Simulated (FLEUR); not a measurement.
# TiSi (Amm2) in FLEUR: a series of runs, part 2 of 2

FLEUR MaX-R8.1 (later development tree).

## (3) Equation of state, r2SCAN, 13.80 Å³/atom (volume scaled by 0.94)

Changes to inp.xml since step 2:

```diff
@@ -6,3 +6,3 @@
    <calculationSetup>
-      <cutoffs Kmax="4.56" Gmax="14.1" GmaxXC="14.1" numbands="0"/>
+      <cutoffs Kmax="4.69" Gmax="14.5" GmaxXC="14.5" numbands="0"/>
       <scfLoop itmax="80" minDistance="0.0001" maxIterBroyd="30" imix="Anderson" alpha="0.05" precondParam="0.0" spinf="2.0" sdNocoIR="T"/>
@@ -27,3 +27,3 @@
       <xi:include xmlns:xi="http://www.w3.org/2001/XInclude" href="sym.xml"> </xi:include>
-      <bulkLattice scale="1.0">
+      <bulkLattice scale="0.9795861087">
          <bravaisMatrix>
@@ -37,3 +37,3 @@
       <species name="Titanium (Ti)" element="Ti" atomicNumber="22">
-         <mtSphere radius="2.44" gridPoints="807" logIncrement="0.015"/>
+         <mtSphere radius="2.36" gridPoints="807" logIncrement="0.015"/>
          <atomicCutoffs lmax="10" lnonsphr="10"/>
@@ -53,3 +53,3 @@
       <species name="Silicon (Si)" element="Si" atomicNumber="14">
-         <mtSphere radius="2.15" gridPoints="711" logIncrement="0.016"/>
+         <mtSphere radius="2.09" gridPoints="711" logIncrement="0.016"/>
          <atomicCutoffs lmax="9" lnonsphr="9"/>
```

Potentials or basis: all-electron, FLAPW.

Launch:

```bash
$ inpgen -f crystal.txt -profile fastHighL
$ # inp.xml edited to the form shown
$ fleur_MPI
```

Log:

```text
Welcome to FLEUR        (www.flapw.de)
      MaX-Release 8.1          (www.max-centre.eu)
 func_ids         498         497         498         497
 MetaGGA potential functional detected - V_tau will be computed
 Auxiliary Potential for radial basis: exchange=         117  correlation=         130
The functional 'Re-regularized SCAN exchange by Furness et al' is an exchange functional, it belongs to the 'MGGA' family and is defined in the reference(s):
[1] J. W. Furness, A. D. Kaplan, J. Ning, J. P. Perdew, and J. Sun.,  J. Phys. Chem. Lett. 11, 8208-8215 (2020)
[2] J. W. Furness, A. D. Kaplan, J. Ning, J. P. Perdew, and J. Sun.,  J. Phys. Chem. Lett. 11, 9248-9248 (2020)
The functional 'Re-regularized SCAN correlation by Furness et al' is a correlation functional, it belongs to the 'MGGA' family and is defined in the reference(s):
[1] J. W. Furness, A. D. Kaplan, J. Ning, J. P. Perdew, and J. Sun.,  J. Phys. Chem. Lett. 11, 8208-8215 (2020)
[2] J. W. Furness, A. D. Kaplan, J. Ning, J. P. Perdew, and J. Sun.,  J. Phys. Chem. Lett. 11, 9248-9248 (2020)
 Using same functional for VXC and EXC

 ========== k-point set info ==========
 Selected k-point list: default-1
 k-point list type: mesh
 7 x 10 x 10
 Number of k points: 124

 ------------Calculation Setup---------------------------
 Number of MPI-tasks      :            1
 Number of PE/node        :            1
 Number of OMP-threads    :            1
 Most efficient MPI parallelization for:
           1           2           4          31          62         124
 Additional eigenvalue parallelization possible
 Number of basis functions:          405
 Approximate size of matrices (H+S) per k-point:         0.005 GB
 --------------------------------------------------------
The functional 'Hammer, Hansen, and Norskov' is an exchange functional, it belongs to the 'GGA' family and is defined in the reference(s):
[... 6 lines left out ...]
 Reset of history
 Reset of history
 Iteration:     1   Distance:      16.97521808 me/bohr^3
The functional 'Hammer, Hansen, and Norskov' is an exchange functional, it belongs to the 'GGA' family and is defined in the reference(s):
[1] B. Hammer, L. B. Hansen, and J. K. Nørskov.,  Phys. Rev. B 59, 7413 (1999)
The functional 'Perdew, Burke & Ernzerhof' is a correlation functional, it belongs to the 'GGA' family and is defined in the reference(s):
[1] J. P. Perdew, K. Burke, and M. Ernzerhof.,  Phys. Rev. Lett. 77, 3865 (1996)
[2] J. P. Perdew, K. Burke, and M. Ernzerhof.,  Phys. Rev. Lett. 78, 1396 (1997)
 Using same functional for VXC and EXC
 Iteration:     2   Distance:      16.45002996 me/bohr^3
The functional 'Hammer, Hansen, and Norskov' is an exchange functional, it belongs to the 'GGA' family and is defined in the reference(s):
[1] B. Hammer, L. B. Hansen, and J. K. Nørskov.,  Phys. Rev. B 59, 7413 (1999)
The functional 'Perdew, Burke & Ernzerhof' is a correlation functional, it belongs to the 'GGA' family and is defined in the reference(s):
[1] J. P. Perdew, K. Burke, and M. Ernzerhof.,  Phys. Rev. Lett. 77, 3865 (1996)
[2] J. P. Perdew, K. Burke, and M. Ernzerhof.,  Phys. Rev. Lett. 78, 1396 (1997)
 Using same functional for VXC and EXC
 Iteration:     3   Distance:      15.55816968 me/bohr^3
The functional 'Hammer, Hansen, and Norskov' is an exchange functional, it belongs to the 'GGA' family and is defined in the reference(s):
[1] B. Hammer, L. B. Hansen, and J. K. Nørskov.,  Phys. Rev. B 59, 7413 (1999)
[... 75 lines left out ...]
The functional 'Hammer, Hansen, and Norskov' is an exchange functional, it belongs to the 'GGA' family and is defined in the reference(s):
[1] B. Hammer, L. B. Hansen, and J. K. Nørskov.,  Phys. Rev. B 59, 7413 (1999)
The functional 'Perdew, Burke & Ernzerhof' is a correlation functional, it belongs to the 'GGA' family and is defined in the reference(s):
[1] J. P. Perdew, K. Burke, and M. Ernzerhof.,  Phys. Rev. Lett. 77, 3865 (1996)
[2] J. P. Perdew, K. Burke, and M. Ernzerhof.,  Phys. Rev. Lett. 78, 1396 (1997)
 Using same functional for VXC and EXC
 Iteration:    15   Distance:       0.00010518 me/bohr^3
The functional 'Hammer, Hansen, and Norskov' is an exchange functional, it belongs to the 'GGA' family and is defined in the reference(s):
[1] B. Hammer, L. B. Hansen, and J. K. Nørskov.,  Phys. Rev. B 59, 7413 (1999)
The functional 'Perdew, Burke & Ernzerhof' is a correlation functional, it belongs to the 'GGA' family and is defined in the reference(s):
[1] J. P. Perdew, K. Burke, and M. Ernzerhof.,  Phys. Rev. Lett. 77, 3865 (1996)
[2] J. P. Perdew, K. Burke, and M. Ernzerhof.,  Phys. Rev. Lett. 78, 1396 (1997)
 Using same functional for VXC and EXC
 Iteration:    16   Distance:       0.00002415 me/bohr^3

 ********************************************************************
 Run finished successfully
 Stop message:
   all done
 ********************************************************************
```

Run time: 3.6 min. Hardware: 1 thread of Arm Neoverse V1, shared host; peak memory 0.14 GiB.

What came out:

| Property | Result |
| --- | --- |
| Free energy | -31133.8885 eV |
| Band gap on the k mesh | none (metal or under the smearing width) |
| Valence electrons inside the program's atomic spheres | Ti 10.48; Si 10.01 (radii Ti 2.36, Si 2.09 bohr) |

Caveat: the meta-GGA is that of a development version, with a GGA for the radial functions and cores and without core tails.

## (4) Equation of state, r2SCAN, 14.10 Å³/atom (volume scaled by 0.96)

Changes to inp.xml since step 3:

```diff
@@ -27,3 +27,3 @@
       <xi:include xmlns:xi="http://www.w3.org/2001/XInclude" href="sym.xml"> </xi:include>
-      <bulkLattice scale="0.9795861087">
+      <bulkLattice scale="0.9864848297">
          <bravaisMatrix>
```

Launch:

```bash
$ inpgen -f crystal.txt -profile fastHighL
$ # inp.xml edited to the form shown
$ fleur_MPI
```

Run time: 3.9 min. Hardware: 1 thread of Arm Neoverse V1, shared host; peak memory 0.14 GiB.

Results (log left out):

| Item | Value |
| --- | --- |
| Free energy | -31133.9097 eV |
| Band gap on the k mesh | none (metal or under the smearing width) |
| Valence electrons inside the program's atomic spheres | Ti 10.44; Si 9.99 (radii Ti 2.36, Si 2.09 bohr) |

Caveat: the meta-GGA is that of a development version, with a GGA for the radial functions and cores and without core tails.

## (5) Equation of state, r2SCAN, 14.68 Å³/atom

Changes to inp.xml since step 4:

```diff
@@ -27,3 +27,3 @@
       <xi:include xmlns:xi="http://www.w3.org/2001/XInclude" href="sym.xml"> </xi:include>
-      <bulkLattice scale="0.9864848297">
+      <bulkLattice scale="1.0000000000">
          <bravaisMatrix>
```

Launch:

```bash
$ inpgen -f crystal.txt -profile fastHighL
$ # inp.xml edited to the form shown
$ fleur_MPI
```

It took 4.1 min on 1 thread of Arm Neoverse V1, shared host; peak memory 0.14 GiB.

It converged, with:

```yaml
Free_energy: -31133.9165 eV
Band_gap_on_the_k_mesh: none (metal or under the smearing width)
Valence_electrons_inside_the_program's_atomic_spheres: Ti 10.38; Si 9.95 (radii Ti 2.36, Si 2.09 bohr)
```

Caveat: the meta-GGA is that of a development version, with a GGA for the radial functions and cores and without core tails.

## (6) Equation of state, r2SCAN, 15.27 Å³/atom (volume scaled by 1.04)

Changes to inp.xml since step 5:

```diff
@@ -27,3 +27,3 @@
       <xi:include xmlns:xi="http://www.w3.org/2001/XInclude" href="sym.xml"> </xi:include>
-      <bulkLattice scale="1.0000000000">
+      <bulkLattice scale="1.0131594038">
          <bravaisMatrix>
```

Potentials or basis: all-electron, FLAPW.

Launch:

```bash
$ inpgen -f crystal.txt -profile fastHighL
$ # inp.xml edited to the form shown
$ fleur_MPI
```

Run time: 4.2 min. Hardware: 1 thread of Arm Neoverse V1, shared host; peak memory 0.14 GiB.

Results (log left out):

```
Free energy                                           : -31133.8836 eV
Band gap on the k mesh                                : none (metal or under the smearing width)
Valence electrons inside the program's atomic spheres : Ti 10.32; Si 9.92 (radii Ti 2.36, Si 2.09 bohr)
```

Caveat: the meta-GGA is that of a development version, with a GGA for the radial functions and cores and without core tails.

## (7) Equation of state, r2SCAN, 15.57 Å³/atom (volume scaled by 1.06)

Changes to inp.xml since step 6:

```diff
@@ -27,3 +27,3 @@
       <xi:include xmlns:xi="http://www.w3.org/2001/XInclude" href="sym.xml"> </xi:include>
-      <bulkLattice scale="1.0131594038">
+      <bulkLattice scale="1.0196128224">
          <bravaisMatrix>
```

Launch:

```bash
$ inpgen -f crystal.txt -profile fastHighL
$ # inp.xml edited to the form shown
$ fleur_MPI
```

Run time: 4.3 min. Hardware: 1 thread of Arm Neoverse V1, shared host; peak memory 0.14 GiB.

The run converged. Its results:

```yaml
Free_energy: -31133.8546 eV
Band_gap_on_the_k_mesh: none (metal or under the smearing width)
Valence_electrons_inside_the_program's_atomic_spheres: Ti 10.29; Si 9.90 (radii Ti 2.36, Si 2.09 bohr)
```

Caveat: the meta-GGA is that of a development version, with a GGA for the radial functions and cores and without core tails.

## (8) Equation of state, r2SCAN

This step only gathers the single runs of the series.

Results:

- Equilibrium volume: 14.48 Å³/atom
- Bulk modulus at fixed shape and positions: 143 GPa

Energy against volume, from the lowest point:
| volume (Å³/atom) | energy (meV/atom) |
| --- | --- |
| 13.803 | 14.00 |
| 14.097 | 3.43 |
| 14.684 | 0.00 |
| 15.272 | 16.49 |
| 15.566 | 30.98 |

Caveat: the meta-GGA is that of a development version, with a GGA for the radial functions and cores and without core tails; the cell was scaled at fixed shape and fractional positions, which overstates the stiffness of a crystal with free parameters, most of all of layers and chains.
